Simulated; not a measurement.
Level of theory: DFT PBE, scalar-relativistic, plane waves, PAW, and for the lanthanide a 4f-in-core norm-conserving potential. All cells share a 770 eV cutoff and Γ-centred k meshes spaced about 0.3 Å⁻¹ or finer (0.25 for metals, 2π included). No spin polarisation in the final relaxations.

All energies are static (0 K, no zero-point motion). All come from trial cells, and lower structures may exist.

**Question.** Order these relaxed structures of ErSi by energy, lowest first, with the energy over the lowest of them.
A.

Space group P6_3/mmc (No. 194). a = 4.447 Å, b = 4.447 Å, c = 5.437 Å, α = 90.00°, β = 90.00°, γ = 120.00°
```
atom  site  symmetry       x       y       z
  Er    2c      -6m2  0.3333  0.6667  0.2500
  Si    2a      -3m. 0.0000  0.0000  0.5000
```

B.

Space group R-3m:H (No. 166). a = 4.533 Å, b = 4.533 Å, c = 7.490 Å, α = 90.00°, β = 90.00°, γ = 120.00°
```csv
atom,site,symmetry,x,y,z
Er,3b,-3m,0.3333,0.6667,0.1667
Si,3a,-3m,0.0000,0.0000,0.0000
```

C.

Space group Immm (No. 71). a = 3.447 Å, b = 4.658 Å, c = 5.732 Å, α = 90.00°, β = 90.00°, γ = 90.00°
| atom | site | symmetry | x | y | z |
| --- | --- | --- | --- | --- | --- |
| Er | 2b | mmm | 0.5000 | 0.0000 | 0.0000 |
| Si | 2d | mmm | 0.5000 | 0.0000 | 0.5000 |

**Answer.** A (0 meV/atom), B (136 meV/atom), C (166 meV/atom). Forms: A anti-nickel arsenide type, P6_3/mmc; B R-3m; C Immm. Counting Si atoms around Er (those within 1.25 times the shortest such distance or 1.15 times the sum of covalent radii, 1.27 where that leaves under three): A has Er 6; B has Er 6; C has Er 6.

Cells relaxed within their symmetry can be saddle points. A cell as deposited in COD, relaxed alike (Cmcm), lies 179 meV/atom below the lowest cell that the search refined. Some structure types and database cells were kept out of the candidates from the start, so a known form may be missing.

The lanthanide is trivalent by construction, without f bands, f moments or other valences.

Run times: 7 of the runs behind this (PBE cell relaxation; inputs of 2 to 4 atoms) needed 57 s to 4.1 min of wall time each (median 83 s), on one thread of Arm Neoverse V2. Launch command: `dft run input.yaml --threads 1 --pin off --max-ram 2816MiB --backend cpu --events-out ev --progress --plain --runs-dir out`. The hosts were shared, so the times are rough. The program was a development build.
